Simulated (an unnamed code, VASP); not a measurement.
# Cross-check of H2PtO2 between VASP and the unnamed code, part 2 of 2

Aim: how closely do two programs agree when they are given the same cell, functional and k mesh? The cell is taken from a series of runs on this material, whose earlier steps may have relaxed, scaled, displaced or heated it; both programs get it as it stands.

VASP 6.6.1 and the unnamed code.

So far: Starting point; VASP: single point, PBE; the unnamed code: single point, PBE; Side by side; the unnamed code: single point, PBEsol.

### 6. VASP: single point, PBEsol

Level of this step: PBEsol; plane waves and PAW (Pt, O, H) (VASP).

The same cell, functional and mesh now go to VASP, with its own data sets.

Contents of INCAR:

```
SYSTEM = H2PtO2
PREC = Accurate
ENCUT = 520
EDIFF = 1E-06
NELM = 120
ISMEAR = 0
SIGMA = 0.01
LREAL = .FALSE.
ALGO = Normal
GGA = PS
NBANDS = 18
LASPH = .TRUE.
LORBIT = 11
LWAVE = .FALSE.
LCHARG = .FALSE.
ISIF = 2
GGA_COMPAT = .FALSE.
EFERMI = MIDGAP
KPAR = 2
```

Contents of POSCAR:

```
H2PtO2
1.0
    4.1072855214      0.5568599847      0.0000000000
    2.5350680492      3.2792251193      0.0000000000
    0.0000000000      0.0000000000     17.2300000000
Pt O H
1 2 2
Direct
    0.3281230034      0.3403363966      0.5000000000
    0.7394335313      0.7516469245      0.5646035385
    0.9168124755      0.9290258687      0.4353964615
    0.6102707642      0.6224841573      0.5622384243
    0.0459752427      0.0581886358      0.4377615757
```

Contents of KPOINTS:

```
Automatic mesh
0
Gamma
9 9 1
0 0 0
```

PAW data sets: Pt, O and H (PBE family, release 64).

The run is started by

```sh
$ mpirun -np 2 vasp_std
```

Numbers of over 12 decimals in the logs are rounded to 6 here.

Log:

```text
[banner, memory and clock lines left out]
running    2 mpi-ranks, on    1 nodes
[...]
|                                                                             |
|               ----> ADVICE to this user running VASP <----                  |
|                                                                             |
|     You enforced a specific xc type in the INCAR file but a different       |
|     [... a line on the potential file left out ...]
|     I HOPE YOU KNOW WHAT YOU ARE DOING!                                     |
|                                                                             |

 LDA part: xc-table for (Slater+PW92), standard interpolation
 POSCAR, INCAR and KPOINTS ok, starting setup
[...]
entering main loop
       N       E                     dE             d eps       ncg     rms          rms(c)
DAV:   1     0.191230935935E+03    0.19123E+03   -0.95148E+03   916   0.102E+03
DAV:   2    -0.553192842193E+01   -0.19676E+03   -0.18847E+03  1268   0.226E+02
DAV:   3    -0.297022008041E+02   -0.24170E+02   -0.23973E+02  1154   0.961E+01
DAV:   4    -0.301101043854E+02   -0.40790E+00   -0.40731E+00  1138   0.140E+01
[...]
DAV:  19    -0.270797259205E+02   -0.68797E-05   -0.14624E-07   774   0.171E-03    0.386E-04
DAV:  20    -0.270797308815E+02   -0.49611E-05   -0.18843E-07   824   0.158E-03    0.177E-04
DAV:  21    -0.270797316668E+02   -0.78528E-06   -0.20545E-08   902   0.625E-04
   1 F= -.27079732E+02 E0= -.27079732E+02  d E =0.000000E+00
```

OUTCAR, selected parts (step 6):

```text
  Total       -0.9061512     -1.6960212     -1.0212493      0.6844474      0.1904529      0.3296997
  in kB       -6.9885231    -13.0802497     -7.8761963      5.2786739      1.4688329      2.5427477
  external PRESSURE =      -9.3149897 kB  Pullay stress =       0.0000000 kB

 POSITION                                       TOTAL-FORCE (eV/Angst)
 -----------------------------------------------------------------------------------
      2.21047      1.29876      8.61500         0.000000      0.000000      0.000000
      4.94254      2.87658      9.72812         0.398699      0.230256     -0.362607
      6.12075      3.55702      7.50188        -0.398699     -0.230256      0.362607
      4.08460      2.38110      9.68737        -0.259097     -0.149633     -0.055743
      0.33635      0.21642      7.54263         0.259097      0.149633      0.055743
 -----------------------------------------------------------------------------------
    total drift:                                0.000011      0.000008     -0.000011

  FREE ENERGIE OF THE ION-ELECTRON SYSTEM (eV)
  ---------------------------------------------------
  free  energy   TOTEN  =       -27.0797316668 eV

  energy  without entropy=      -27.0797316668  energy(sigma->0) =      -27.07973167

[... 2 parts as in an earlier step ...]

[... 1 further part left out ...]
[key lines of the parts left out:]
E-fermi :  -2.9043
```

### 7. Differences

What differs besides the data sets and the points named for the pairs above, as far as they apply: the data sets hold 32 valence electrons in the unnamed code (on its default PAW (the set named soft_2) files) and 24 in VASP; the unnamed code makes its cores anew for this functional, VASP keeps those of its PBE data sets. Total energies have different zeros and are not compared.

Compared:

```csv
quantity,unnamed code,VASP,difference
gap on the k mesh (eV),2.193,2.136,+0.057
```

A gap on the mesh is an upper bound, since the band edges may lie between its points; neither run holds spin-orbit coupling, which can move the band edges of a compound of Pt. Where the cell holds vacuum, a pressure given here is an average over it and none of the material.

### 8. VASP: single point, LDA

A single point takes one fixed geometry, so differences don't come from the geometry; what else differs is listed under the comparison.

INCAR: that of step 6 with these lines changed.

```diff
@@ -9,3 +9,3 @@
 ALGO = Normal
-GGA = PS
+GGA = PW92
 NBANDS = 18
```

POSCAR is that of step 6.

KPOINTS is that of step 6.

The projector-augmented-wave data sets are Pt, O and H (LDA family, release 64).

The run is started by

```sh
$ mpirun -np 2 vasp_std
```

Log:

```text
[banner, memory and clock lines left out]
running    2 mpi-ranks, on    1 nodes
[...]
[... a notice as in an earlier step ...]

 LDA part: xc-table for (Slater(with rela. corr.)+PW92), standard interpolation
 POSCAR, INCAR and KPOINTS ok, starting setup
[...]
entering main loop
       N       E                     dE             d eps       ncg     rms          rms(c)
DAV:   1     0.190061552505E+03    0.19006E+03   -0.95423E+03   916   0.102E+03
DAV:   2    -0.736971741024E+01   -0.19743E+03   -0.18950E+03  1250   0.228E+02
DAV:   3    -0.317888227967E+02   -0.24419E+02   -0.24197E+02  1168   0.964E+01
DAV:   4    -0.321985680877E+02   -0.40975E+00   -0.40921E+00  1130   0.141E+01
[...]
DAV:  19    -0.287664339276E+02   -0.50637E-05   -0.11770E-07   838   0.161E-03    0.333E-04
DAV:  20    -0.287664377347E+02   -0.38072E-05   -0.12470E-07   826   0.128E-03    0.207E-04
DAV:  21    -0.287664385143E+02   -0.77955E-06   -0.18629E-08   906   0.610E-04
   1 F= -.28766439E+02 E0= -.28766439E+02  d E =0.000000E+00
```

From OUTCAR (step 8):

```text
  Total       -1.7068837     -2.9778336     -1.8130511      1.1013184      0.3277380      0.5674433
  in kB      -13.1640243    -22.9659906    -13.9828211      8.4937140      2.5276187      4.3763017
  external PRESSURE =     -16.7042787 kB  Pullay stress =       0.0000000 kB

 POSITION                                       TOTAL-FORCE (eV/Angst)
 -----------------------------------------------------------------------------------
      2.21047      1.29876      8.61500        -0.000000      0.000000      0.000000
      4.94254      2.87658      9.72812         0.591990      0.341886     -0.721195
      6.12075      3.55702      7.50188        -0.591990     -0.341886      0.721195
      4.08460      2.38110      9.68737        -0.348928     -0.201512     -0.054160
      0.33635      0.21642      7.54263         0.348928      0.201512      0.054160
 -----------------------------------------------------------------------------------
    total drift:                                0.000011      0.000008     -0.000011

  FREE ENERGIE OF THE ION-ELECTRON SYSTEM (eV)
  ---------------------------------------------------
  free  energy   TOTEN  =       -28.7664385143 eV

  energy  without entropy=      -28.7664385143  energy(sigma->0) =      -28.76643851

[... 2 parts as in an earlier step ...]

[... 1 further part left out ...]
[key lines of the parts left out:]
E-fermi :  -3.1663
```

### 9. The unnamed code: single point, LDA

The same cell, functional (in two slightly different forms) and mesh now go to the unnamed code, which takes its cutoff from its data sets.

The cell is taken from a series of runs on this material, whose earlier steps may have relaxed, scaled, displaced or heated it; both programs get it as it stands.

Contents of input.yaml:

```yaml
crystal:
  lattice:
    - [4.1072855214, 0.5568599847, 0.0]
    - [2.5350680492, 3.2792251193, 0.0]
    - [0.0, 0.0, 17.23]
  atoms:
    - { symbol: Pt, position: [0.3281230034, 0.3403363966, 0.5] }
    - { symbol: O, position: [-0.260566468, -0.2483530762, 0.5646035385] }
    - { symbol: O, position: [0.9168124762, 0.929025868, 0.4353964615] }
    - { symbol: H, position: [0.6102707549, -0.3775158334, 0.5622384243] }
    - { symbol: H, position: [1.0459752334, 1.0581886451, 0.4377615757] }
kpoints:
  mp_grid: { grid: [9, 9, 1] }
scf:
  occupations: { method: fixed }
hamiltonian:
  xc: lda
  pseudopotentials: { kind: paw }
output:
  optics:
    e_range: [0, 12]
    de: 0.05
    sigma: 0.05
    nscf_kmesh: { grid: [12, 12, 1] }
    bands: { spectra_wanted_up_to: 12 }
```

The run is started by

```sh
$ dft run input.yaml --threads 4 --pin off --max-ram 8192MiB --backend cpu --events-out ev --progress --plain --runs-dir out
```

Log:

```text
[...]
Crystal: 5 atoms, lattice volume = 207.743 Å³
Basis set: ecut = 420 eV, 4049 PW (Γ)
Bands: 21, of which v1, the nominal top of the filled ones, is band 16 counted from 1 (15 counted from 0)
Symmetry: 4 space group operations
[...]
k-points: 25 of 81
[...]
--- Band table (eV; the first three rows and the last of 25) ---
  k-point 0: bands = [... 12 lower, -5.1590, -4.5176, -4.3679, -3.1856, 0.1414, 0.2136, 0.6172, 3.1775, ... 1 higher]
  k-point 1: bands = [... 12 lower, -5.0460, -4.2875, -4.2289, -3.2210, -0.2913, 0.3738, 1.1061, 3.3758, ... 1 higher]
  k-point 2: bands = [... 12 lower, -4.8255, -4.1849, -3.9598, -3.3261, -0.7752, 0.8220, 1.9279, 3.9606, ... 1 higher]
  k-point 24: bands = [... 12 lower, -4.3691, -4.2763, -4.1420, -3.1600, -0.2637, 1.0505, 3.0337, 4.2927, ... 1 higher]
[key lines of the parts left out:]
SCF converged after 10 iterations
Free energy (F): -13384.559340 eV
Fermi energy:    -3.089429 eV
```

It took 17 s on 4 threads of Intel Xeon Platinum 8375C at 2.90GHz (Ice Lake), shared host; peak memory 1.1 GiB.

### 10. Comparison

What differs besides the data sets and the points named for the pairs above, as far as they apply: the data sets hold 32 valence electrons in the unnamed code (on its default PAW (the set named soft_2) files) and 24 in VASP; VASP's log shows a relativistic correction to its local exchange, the unnamed code's none. Total energies have different zeros and are not compared.

Compared:

```csv
quantity,unnamed code,VASP,difference
gap on the k mesh (eV),2.125,2.063,+0.062
```

A gap on the mesh is an upper bound, since the band edges may lie between its points; neither run holds spin-orbit coupling, which can move the band edges of a compound of Pt. Where the cell holds vacuum, a pressure given here is an average over it and none of the material.

### 11. Summary of results

```json
{"difference in gap on the k mesh (single point, PBE)": "0.055 eV", "difference in gap on the k mesh (single point, PBEsol)": "0.057 eV", "difference in gap on the k mesh (single point, LDA)": "0.062 eV"}
```

What this shows: The difference in gap on the k mesh is 0.062 eV (single point, LDA), within the 0.08 eV picked in this series as the mark of a large difference. The data sets hold unlike numbers of valence electrons (32 in the unnamed code and 24 in VASP), so part of the differences may come from the potentials. 2 further pairs of this series are not shown here. Such differences can come from data sets, numerical settings and the points named under the comparisons, not from the functional's error against experiment.

[Lines on the potential files, build, host, timing and source positions are cut from VASP's logs without a mark.]

[Logs are printed without paths, hosts, clocks, repeated set-up lines and the standing remarks that a program may print on its own settings, such as how far it seeks lower states.]

[Hosts, paths, dates, database ids (printed as entryN), source tags and the programs' standing remarks are cut or masked in the printed files.]

[VASP runs that did not converge can be left out without a line of their own.]
